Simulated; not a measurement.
The system is ScGa3.

```xyz
4
Lattice="4.0950 0.0000 0.0000 0.0000 4.0950 0.0000 0.0000 0.0000 4.0950" Properties=species:S:1:pos:R:3 pbc="T T T"
Ga    2.0475    2.0475    0.0000
Ga    2.0475    0.0000    2.0475
Ga    0.0000    2.0475    2.0475
Sc    0.0000    0.0000    0.0000
```

| Quantity | Value |
| --- | --- |
| Program | unnamed code |
| Task | relaxation of cell and atoms |
| Functional | revPBE |
| Potentials or basis | built-in PAW |
| Cutoff | 420 eV (not typed: the program's choice for these potentials) |
| k mesh | 7 × 7 × 7 |
| Occupations | fermi-dirac, width 0.05 eV |
| Spin | no spin polarisation |

At the start: volume 17.17 Å³/atom.

Where does the relaxation end?

It ends after 5 steps and the volume is 18.01 Å³/atom (+4.9 %); space group Pm-3m (No. 221, to 0.05 Å).

The path:
```tsv
step	energy change (eV)	largest force (eV/Å)	volume (Å³)
1	0.0000	0.0000	68.67
2	-0.0279	0.0000	73.09
3	-0.0312	0.0000	72.10
4	-0.0312	0.0000	72.04
5	-0.0325	0.0000	72.04
```

Final structure:
```xyz
4
Lattice="4.1609 0.0000 0.0000 0.0000 4.1609 0.0000 0.0000 0.0000 4.1609" Properties=species:S:1:pos:R:3 pbc="T T T"
Ga    2.0805    2.0805    0.0000
Ga    2.0805    0.0000    2.0805
Ga    0.0000    2.0805    2.0805
Sc    0.0000    0.0000    0.0000
```

Caveat: the plane-wave basis is chosen anew once the cell has moved, so the energies of steps on either side of that aren't comparable; the PAW data sets come from PBE, with cores solved anew for the run's functional, which leaves a small shift of forces and pressure.

The revPBE cell relaxation behind this (4 atoms in its input) took 3.8 s on 2 threads of Intel Xeon 6975P-C (Granite Rapids), with a peak memory of 0.42 GiB. Command: `dft run input.yaml --threads 2 --pin off --max-ram 5632MiB --backend cpu --events-out ev --progress --plain --runs-dir out`. The host was shared, so the time is rough. The program was a development build.
